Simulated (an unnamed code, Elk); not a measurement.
# Ge: levels with and without spin–orbit coupling

```
Ge
1.0
     3.99759    0.00000    0.00000
    -1.99879    3.46201    0.00000
     0.00000    0.00000    6.59938
Ge
4
Direct
  0.66667 0.33333 0.06290
  0.33333 0.66667 0.56290
  0.66667 0.33333 0.43710
  0.33333 0.66667 0.93710
```

Atoms are numbered in the order listed.

The cell is the one relaxed in the Materials Project (mp-1007760), not relaxed further here; entries there can be hypothetical.

All numbers are computed: DFT, PBE, all-electron APW+lo, Dirac cores, scalar-relativistic bands (Elk 11.2.3 with local patches); DFT, PBE, all-electron APW+lo, Dirac cores, scalar-relativistic bands with second-variational spin-orbit coupling (Elk 11.2.3 with local patches).

Settings: a Γ-centred 10×10×5 k mesh, Fermi–Dirac smearing of 0.0272 eV, R·Kmax = 8 on the mean sphere radius, lmax = 10, no spin polarisation; the unnamed code's LAPW agrees with Elk's plain run of this crystal in finding no gap (where the two part, Elk's levels and gaps are left out).

Levels between -6 and 4 eV, each run counted from its own valence-band top where it has a gap, else its Fermi level. Scalar levels are listed once for both spins; with the coupling every spinor state is counted. Levels near the edges of the range can cross them.

Problem. At Γ (0.000, 0.000, 0.000) the scalar-relativistic levels are -1.50 (×2), -0.18, -0.09, -0.02, 0.10 (×2), 2.25 (×2), 2.73. What are they with spin–orbit coupling?

Solution. -1.60 (×2), -1.42 (×2), -0.26 (×2), -0.10 (×2), -0.03 (×2), 0.07 (×2), 0.19 (×2), 2.16 (×2), 2.30 (×2), 2.74 (×2).

Problem. At K (0.333, 0.333, 0.000) the scalar-relativistic levels are -4.98, -3.48 (×2), -3.21, 1.48. What are they with spin–orbit coupling?

Solution. -4.99 (×2), -3.50 (×2), -3.48 (×2), -3.21 (×2), 1.47 (×2).

Wall times with 4 atoms in the input: unnamed code, 3.5 min on one thread of Arm Neoverse V1. The hosts were shared, so the times are rough. The unnamed code was a development build.
